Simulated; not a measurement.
## Comparing deformations in AlGaAs₂

Method: DFT PBEsol, scalar-relativistic, plane waves, PAW. The runs took a 420 eV cutoff, a Γ-centred 12×12×12 mesh and Gaussian smearing (0.05 eV). No spin polarisation. Energies are free energies at this smearing, counted from the undisturbed cell; pressure is positive in compression.

The undisturbed cell (relaxed at this level; it needn't be the usual structure):

```
CELL_PARAMETERS angstrom
2.00427 1.15717 6.54431
-2.00427 1.15717 6.54431
0.00000 -2.31433 6.54431
ATOMIC_POSITIONS crystal
Al 0.99977 0.99977 0.99977
Ga 0.50013 0.50013 0.50013
As 0.12500 0.12500 0.12500
As 0.62509 0.62509 0.62509
```

The cell is strained by ε times a Voigt pattern (xx, yy, zz, yz, xz, xy; engineering shear) with fractional coordinates fixed. τ = (1/V0) dE/dε comes from the stress tensor. Of each scan, only the three points used here are listed.

```csv
pattern,ε,τ (GPa)
"(0, 0, 0, 0, 0, 1)",-0.0300,-1.79
"(0, 0, 0, 0, 0, 1)",0.0000,0.00
"(0, 0, 0, 0, 0, 1)",0.0150,0.89
"(1, 0, 0, 0, 0, 0)",-0.0100,-1.59
"(1, 0, 0, 0, 0, 0)",0.0000,0.02
"(1, 0, 0, 0, 0, 0)",0.0050,0.78
```

**Question.** Which constants do the scans give, and which deformation costs least for the same size of strain tensor?

**Answer.** The slope dτ/dε at zero (parabola through three points) is pᵀCp: (0, 0, 0, 0, 0, 1) gives C66 = 60 GPa; (1, 0, 0, 0, 0, 0) gives C11 = 155 GPa. The size of the strain tensor, ε:ε, is ε² times 0.5, 1.0. Per unit of it the stiffnesses are 119, 155 GPa, so (0, 0, 0, 0, 0, 1) is the softest of these: at ε:ε = (1 %)² the quadratic term costs 0.85 meV/atom against 1.10 for the stiffest. These are clamped-ion values.

Forces appear on the atoms along this scan, and letting them relax would lower the energy and soften the response.

Cost: 9 runs of about 6.7 core-minutes in all, on AMD EPYC 9R45 (Zen 5) (shared hosts).